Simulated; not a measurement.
Input and command of a calculation (plane waves; scalar-relativistic PAW potentials unless the input names others):

```yaml
crystal:
  lattice:
    - [4.5057486519, 0.0122183044, -0.0103176793]
    - [-2.2422929639, 3.9298048116, 0.004884508]
    - [-0.010764792, -0.000330498, 4.71172113]
  atoms:
    - { symbol: Sr, position: [0.0071485897, 0.0026868942, 0.0008281442] }
    - { symbol: Al, position: [0.3282360658, 0.6670570701, 0.4545199432] }
    - { symbol: Al, position: [0.6682322301, 0.3333486433, 0.5414240564] }
    - { symbol: H, position: [0.3270339516, 0.6565340392, 0.0975237514] }
    - { symbol: H, position: [0.6693504386, 0.340375905, 0.9057062227] }
basis:
  ecutwfc: 420
kpoints:
  mp_grid: { grid: [8, 8, 8] }
hamiltonian:
  xc: pbe
scf:
  occupations: { method: fermi_dirac, width: 0.3 }
  n_extra_bands: 0
  max_iter: 100
output:
  forces: true
  eigenvalues: true
  stress: true
```

```bash
dft run input.yaml --threads 1 --pin off --max-ram 1331MiB --backend cpu --events-out ev --progress --plain --runs-dir out
```

Question: What is wrong with this input?

Answer: The program refuses it, because of too few bands (scf.n_extra_bands: not typed → 0). Also changed, but not at fault: scf.occupations: {"method": "gaussian", "width": 0.1} → {"method": "fermi_dirac", "width": 0.3}. With the sound run's settings it is accepted.

Abridged log:
```
Error: inconsistent input (scf.n_extra_bands, scf.occupations.method): n_bands = 9 leaves no empty band above the 9 bands per channel that the deck's 18 electrons occupy, and the occupations search for the Fermi level (a smearing at a finite width, or tetrahedra): a level found among occupied bands alone can fill a metal as an insulator; raise scf.n_extra_bands until at least 10 bands are solved (omitted, it auto-derives to 16) (see scf.n_extra_bands in the input reference)
```